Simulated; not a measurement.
## Defect calculation, host CdTe

Theory: DFT PBE, scalar-relativistic, plane waves, PAW. Settings: 420 eV cutoff, 2×2×2 k-mesh, shifted by half a step, Gaussian smearing of 0.01 eV, collinear spin in charge +1 alone.

Host crystal, relaxed:

```cif
data_structure
_symmetry_space_group_name_H-M 'P 1'
_symmetry_Int_Tables_number 1
_cell_length_a 4.6805
_cell_length_b 4.6805
_cell_length_c 4.6805
_cell_angle_alpha 60.000
_cell_angle_beta 60.000
_cell_angle_gamma 60.000
_cell_volume 72.51
loop_
_atom_site_label
_atom_site_type_symbol
_atom_site_fract_x
_atom_site_fract_y
_atom_site_fract_z
_atom_site_occupancy
Cd1 Cd 0.00000 0.00000 0.00000 1
Te1 Te 0.25000 0.25000 0.25000 1
```

Supercell of 32 atoms, rows in host cell vectors: 3 -1 -1; -1 3 -1; -1 -1 3. Atoms relax at the host's cell, keeping the symmetry that the supercell leaves at the site. The cell is small, so energies carry finite-size errors of tenths of an eV. The host's Kohn–Sham gap is 0.58 eV. Atoms are taken from and returned to the elements' standard states. Charged cells are corrected for image charges with the computed static dielectric tensor (mean 12.6) and aligned with the host's potential at far atoms (alignment terms reach 0.49 eV). No band-filling term is added, and the Fermi level counts from the host's valence band top.

Spin-orbit coupling is left out, which matters for the bands and energies of heavy elements.

The defect is an interstitial at (0.750, 0.750, 0.750) of the host cell.

| charge | E_f at the valence band top (eV) | over the neutral state (eV) | moment (μB) | largest move (Å) | atoms near the site |
| --- | --- | --- | --- | --- | --- |
| +2 | 0.24 | -1.45 | 0.00 | 0.23 | 4 Cd at 3.09 Å, 6 Te at 3.25 Å |
| +1 | 0.78 | -0.91 | 0.50 | 0.16 | 4 Cd at 3.03 Å, 6 Te at 3.33 Å |
| 0 | 1.69 | 0.00 | 0.00 | 0.10 | 4 Cd at 2.96 Å, 6 Te at 3.41 Å |

Among the charges computed the stable one is +2 at the valence band top, changing to +1 at 0.54 eV. In charge 0 the extra carrier would gain by moving to a band edge of the host, so it isn't bound in the gap. In charge +1 the cell has partly filled bands: a level of the defect may be part filled, the carrier may sit in the host's bands, or levels may cross between the k points, so transitions that involve it are doubtful. Other sites of the defect weren't tried. Fractional moments come from partly filled bands of the small cell.

**Question.** Which element is it? Judge by the nearest distance in charge 0 and covalent radii.
A. Ca
B. Be
C. Cd
D. Al
E. C

**Answer.** C. The nearest neighbour is Cd at 2.96 Å, and the summed covalent radii with Cd are 2.65 Å for Al, 2.40 Å for Be, 2.20 Å for C, 3.20 Å for Ca, 2.88 Å for Cd, so Cd fits best. Bonds can miss such sums by a tenth of an ångström or more.

Time and hardware: 6 of the runs behind this (inputs of 2 to 33 atoms) needed 10 s to 4.1 min of wall time each (median 57 s), on 1 to 4 threads of Intel Xeon 6975P-C (Granite Rapids) or Intel Xeon Platinum 8259CL (Skylake/Cascade Lake), where recorded. For example: PBE single point (32 atoms), 12 s on 4 threads; PBE relaxation (3 runs, 33 atoms), 1.7 to 4.1 min each on 4 threads. Launch command of the longest: `dft run input.yaml --threads 4 --pin off --max-ram 10240MiB --backend cpu --events-out ev --progress --plain --runs-dir out`. This isn't a like-for-like benchmark. Some machines were shared, and the program was a development build.
